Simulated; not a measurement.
# Zone-centre phonons of RbCl at 40 GPa: input and output

Level of theory: DFT LDA, scalar-relativistic, plane waves, PAW.

It can be run as:
```bash
dft run input.yaml --threads 1 --pin off --backend cpu --events-out ev --progress --plain --runs-dir out  # memory cap (--max-ram) not shown
```

Input (bare energies are in eV):
```yaml
crystal:
  lattice:
    - [3.2387897438, 0.0, 0.0]
    - [0.0, 3.2387897438, 0.0]
    - [0.0, 0.0, 3.2387897438]
  atoms:
    - { symbol: Rb, position: [0.0, 0.0, 0.0] }
    - { symbol: Cl, position: [0.5, 0.5, 0.5] }
basis:
  ecutwfc: 420
kpoints:
  mp_grid: { grid: [6, 6, 6] }
hamiltonian:
  xc: lda
scf:
  occupations: { method: fixed }
output:
  eigenvalues: true
phonons:
  method: dfpt
  dielectric: true
  rigid_motions: translations
  eigenvectors: true
```

The end of the output:
```
--- Phonons (Γ-DFPT): 2 representative perturbations + reference, on 40 of 216 k-points (Σ response iterations 6) ---
  k mesh reduced under 8 symmetry operations, with k and −k counted as one. Each operation leaves every solved perturbation unchanged. A smaller set is not considered because the run solves the response ...
  ASR residual: 4.147e-4 → 0.000e0 eV/Å²; symmetrization residual: 2.093e-6 eV/Å²
  ASR residual per site (eV/Å²): 4.15e-4 2.30e-5
  Γ frequencies (cm⁻¹): 0.00 0.00 0.00 305.37 305.37 305.37
  ε∞ (high-frequency dielectric tensor):
        4.036553     0.000000     0.000000
        0.000000     4.036553     0.000000
        0.000000     0.000000     4.036553
  ε⁰ (static dielectric tensor: ions relaxed, cell fixed):
        5.062336     0.000000     0.000000
        0.000000     5.062336     0.000000
        0.000000     0.000000     5.062336
  ε⁰ − ε∞ (ionic part):
        1.025783     0.000000     0.000000
        0.000000     1.025783     0.000000
        0.000000     0.000000     1.025783
  softest optical mode at Γ: 305.37 cm⁻¹; the repairs (sum rule, projections) moved no ω² at Γ by more than (1.19 cm⁻¹)²
  Born effective charges Z* (e; rows j = field, columns β = displacement):
    site 0:
         1.28641    0.00000    0.00000
         0.00000    1.28641    0.00000
         0.00000    0.00000    1.28641
    site 1:
        -1.28641   -0.00000   -0.00000
        -0.00000   -1.28641    0.00000
         0.00000    0.00000   -1.28641
  Z* charge neutrality: 6.834e-3 e pre-enforcement
  solved inside a basis spanned on kpoints, on 6×6×6 k-points, its susceptibility summed on 10×10×10: ε∞ is read to err by 1.4e-2, Z* by 1.5e-2 e (field_mesh: kpoints solves on kpoints); Z* is corrected for ...
  optical modes at Γ without the LO–TO term, one row a degenerate level:
      ω (cm⁻¹) modes IR ((D/Å)²/amu)
        305.37      3             4.5710
  optical modes at Γ + LO–TO along q̂ = [1.0000, 0.0000, 0.0000]:
      ω (cm⁻¹) modes IR ((D/Å)²/amu)
        305.37      2             3.0473
        341.97      1             1.5237
  optical modes at Γ + LO–TO along q̂ = [0.0000, 1.0000, 0.0000]:
      ω (cm⁻¹) modes IR ((D/Å)²/amu)
        305.37      2             3.0473
        341.97      1             1.5237
  optical modes at Γ + LO–TO along q̂ = [0.0000, 0.0000, 1.0000]:
      ω (cm⁻¹) modes IR ((D/Å)²/amu)
        305.37      2             3.0473
        341.97      1             1.5237
```

Other phases may be more stable at this pressure. The run warned that the force constants aren't converged on this k mesh, so the frequencies and all that is formed from them are rough.

This CsCl-type form isn't the usual stable structure of the compound at low pressure.

The LDA phonon run behind this took 9.5 s of wall time on one thread (processor not recorded). The program was a development build.
